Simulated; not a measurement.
**Sn7Ir3: field gradients at two levels of theory**

Cell: a structure deposited in the COD, ions relaxed with PBE at fixed cell.

Space group Im-3m (No. 229); a = 9.3529 Å.

```
site  Wyckoff  site symmetry       x       y       z
 Sn1      12d          -4m.2  0.2500  0.0000  0.5000
 Sn7      16f            .3m  0.1651  0.1651  0.1651
  Ir      12e           4m.m  0.3425  0.0000  0.0000
```

One atom of each set is listed; the run and its k-mesh use a cell of 20 atoms with edges of 8.10, 8.10, 8.10 Å.

First run. Method: Kohn–Sham DFT, PBE, plane waves and PAW, scalar-relativistic, 420 eV cutoff, Γ-centred 5×5×5 k-points, Fermi–Dirac smearing 0.05 eV.

| site | V_zz (10²¹ V/m²) | η |
| --- | --- | --- |
| Sn1 | -10.59 | 0.00 |
| Sn7 | 1.50 | 0.00 |
| Ir | -0.68 | 0.00 |

Second run. The same atoms and settings, except that the functional is r2SCAN and the cutoff is 500 eV.

(1) What does the second run give?

Results:

(1) 

```json
{"site": "Sn1", "V_zz": "-10.27", "η": "0.00", "change of V_zz": "+0.32"}
{"site": "Sn7", "V_zz": "0.52", "η": "0.00", "change of V_zz": "-0.98"}
{"site": "Ir", "V_zz": "0.56", "η": "0.00", "change of V_zz": "+1.24"}
```

The largest change of V_zz is on Ir, from -0.68 to 0.56. In per cent, |V_zz| changes by -3 on Sn (all sites that start above 2). V_zz changes sign on Ir (same axis). Isomer shifts (Sn against SnO₂, from the density at the nucleus and a line fitted to measured compounds for each functional; the lines scatter by about 0.1 mm/s, so smaller changes between functionals mean little): Sn1 1.90 → 1.92 mm/s; Sn7 1.82 → 1.82 mm/s.

With no gap above 0.1 eV, as in a metal, the gradients can converge slowly in k. Spin–orbit coupling is left out, which by the program's warning shifts gradients at and beside heavy atoms such as Ir by some per cent, and by up to a factor of two.
For the first run: At this cell the PBE pressure is 7 GPa, so with PBE the cell would grow if it were relaxed.
For the second run: With these PAW files V_zz is typically within 2 to 3 % of all-electron values, but misses above 10 % occur on Sn.

Timing: of two timed runs behind this (inputs of 20 atoms), the shorter took 3.9 min of wall time and the longer 4.1 min, on one thread of Intel Xeon Platinum 8488C (Sapphire Rapids). Launch command: `dft run input.yaml --threads 1 --pin off --max-ram 3072MiB --backend cpu --events-out ev --progress --plain --runs-dir out`. The hosts were shared with other jobs. The program was a development build.
